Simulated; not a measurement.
Relaxed bulk Hf3N2, space group R-3m (No. 166):

```cif
data_structure
_symmetry_space_group_name_H-M 'R-3m:H'
_symmetry_Int_Tables_number 166
_cell_length_a 3.2261
_cell_length_b 3.2261
_cell_length_c 23.3815
_cell_angle_alpha 90.000
_cell_angle_beta 90.000
_cell_angle_gamma 120.000
_cell_volume 210.74
loop_
_atom_site_label
_atom_site_type_symbol
_atom_site_symmetry_multiplicity
_atom_site_Wyckoff_symbol
_atom_site_fract_x
_atom_site_fract_y
_atom_site_fract_z
_atom_site_occupancy
Hf1 Hf 6 c 0.00000 0.00000 0.77927 1
Hf2 Hf 3 a 0.00000 0.00000 0.00000 1
N1 N 6 c 0.66667 0.33333 0.94482 1
```

Miller indices refer to the conventional cell of R-3m (No. 166), a = 3.226 Å, b = 3.226 Å, c = 23.382 Å, α = 90.00°, β = 90.00°, γ = 120.00°.

The (001) slab of 10 planes, 13.1 Å thick with 15 Å of vacuum as cut; outer planes Hf (top) and Hf (bottom).

These are results of DFT PBE, scalar-relativistic, plane waves, PAW, not measurements. Settings: cutoff 420 eV, Γ-centred mesh 12×12×1 on the computed 10-atom cell, Gaussian smearing of 0.10 eV; no spin polarisation. A dipole correction removes the field between periodic images along c.

Results for the relaxed slab:

* Surface energy (mean of both faces): 2.39 J/m²
* Work function: 4.52 eV

Relaxation lowers the energy by 0.029 J/m² a face; the largest move is 0.029 Å.

```
plane (bottom to top)  atoms  spacing to next, bulk (Å)  relaxed (Å)  change (%)
                    1     Hf                      1.343        1.310        -2.4
                    2      N                      1.290        1.268        -1.7
                    3     Hf                      1.290        1.308        +1.4
                    4      N                      1.343        1.366        +1.7
                    5     Hf                      2.528        2.498        -1.2
                    6     Hf                      1.343        1.366        +1.7
                    7      N                      1.290        1.308        +1.4
                    8     Hf                      1.290        1.268        -1.7
                    9      N                      1.343        1.310        -2.4
                   10     Hf
```

Slabs this thin can still miss converged surface energies by a few hundredths of a J/m² and work functions by about a tenth of an eV.

Spin-orbit coupling is left out, which matters for the bands of heavy elements. Hf3N2 comes from a database of computed cells and wasn't matched to a measured crystal.

Worked out: the slab's 10 atoms lie 2.686 eV above the same atoms in the bulk. Shared over two faces of 9.01 Å² this is 149.0 meV/Å², and 1 eV/Å² is 16.02 J/m², which gives 2.39 J/m².

The slab consists of two complete Hf–N–Hf–N–Hf blocks, so the cut passes between adjacent Hf planes and leaves every Hf–N bond intact. A surface energy of 2.39 J/m² is nevertheless far too large for a van der Waals gap: the blocks are held together by metallic Hf–Hf bonding through d states that nitrogen leaves partly filled.

Relaxation barely lowers this cost, which is therefore almost entirely that of the broken metal–metal bonds. Having lost neighbours on the vacuum side, the outer Hf probably binds more strongly to the nitrogen beneath it, drawing in the outer half of each block. The inner half expands while the central Hf–Hf spacing shrinks by 1.2 %, which suggests that bonding shifts from within the blocks to the remaining contact between them. With only two blocks, however, this contraction may reflect the coupling of the two faces rather than the response of an isolated surface. Whether (001) is the preferred cleavage plane remains open without other orientations.

Wall-clock times, where recorded: PBE single point (2 runs, 5 to 10 atoms), 23 to 47 s each; PBE relaxation (10 atoms), 3.3 min; PBE cell relaxation (5 atoms), 7.3 min. They ran on 2 threads of Arm Neoverse V1. Launch command: `dft run input.yaml --threads 2 --pin off --max-ram 5632MiB --backend cpu --events-out ev --progress --plain --runs-dir out`. The times give a sense of scale, and aren't a controlled comparison. The hosts were shared, and the program was a development build.
